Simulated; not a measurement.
Runs of the program on ThSi2Pt2. The structure is tetragonal, space group I4/mmm (No. 139). The conventional cell has a = 4.255 Å, b = 4.255 Å, c = 9.784 Å, α = 90.00°, β = 90.00°, γ = 90.00°. Th (site symmetry 4/mmm) is surrounded by 8 Pt at 3.24 Å and 10 Si at 3.25 to 3.67 Å. Pt (site symmetry -4m2) is surrounded by 4 Si at 2.45 Å. Si (site symmetry 4mm) has 1 Si at 2.45 Å and 4 Pt at 2.45 Å as nearest neighbours.

```csv
task,level,spin,U,cell,k mesh,cutoff (eV),smearing,hubbard projectors,double counting,other keys,gap on the mesh (eV),pressure (GPa),largest force (eV/Å)
density of states,revPBE+D4+U,"SOC, no magnetisation","Pt d U = 4 eV, Th f U = 7 eV",as given,9 × 9 × 9,420,gaussian 0.1 eV,ortho-atomic,fll (the default),-,none,3.7,(a)
single point,PBE,off,-,"atoms moved at random, drawn with an rms of 0.05 Å",9 × 9 × 9,420,fermi-dirac 0.05 eV,-,-,-,none,6.2,1.07
single point,PBE,off,-,as given,9 × 9 × 9,420,fermi-dirac 0.05 eV,-,-,-,none,5.9,(b)
single point,r2SCANh+D3(BJ),off,-,as given,6 × 6 × 6,500,fermi-dirac 0.01 eV,-,-,scf.initial_density.chi_scale = 0; basis.ecutrho_ratio = 6,none,-0.2,0.65
```

Alike in all rows: potentials or basis built-in PAW.

Q: Fill in the values left out.

A: (a) 0.83; (b) 0.93.

Caveats: the cell's inner coordinates are idealised or old, which leaves forces on the atoms; spin-orbit coupling is left out, which moves the levels of the heavy elements (some runs); the magnetic or orbital state may not be the lowest (some runs); pairwise dispersion overbinds metals, which lowers pressure and volume (some runs); the PAW data sets come from PBE, with cores solved anew for the run's functional, which leaves a small shift of forces and pressure (some runs); U without spin polarisation on a metal has little footing (some runs); the U is typed as a test and isn't derived for this compound (some runs).

A k mesh can miss the band edges, and rows without SOC leave out spin-orbit coupling on Pt, Th.

A gap of «none» marks a metal or a gap under the smearing width.

Run times: 4 timed runs behind this (inputs of 5 atoms) took 8 s to 4.6 min of wall time each, on 2 threads of Arm Neoverse V2. For example: PBE single point (2 runs), 8 to 67 s each; r2SCANh+D3(BJ) single point, 4.6 min. Launch command: `dft run input.yaml --threads 2 --pin off --max-ram 5120MiB --backend cpu --events-out ev --progress --plain --runs-dir out`. This isn't a like-for-like benchmark. The hosts were shared, so the times are rough. The program was a development build.
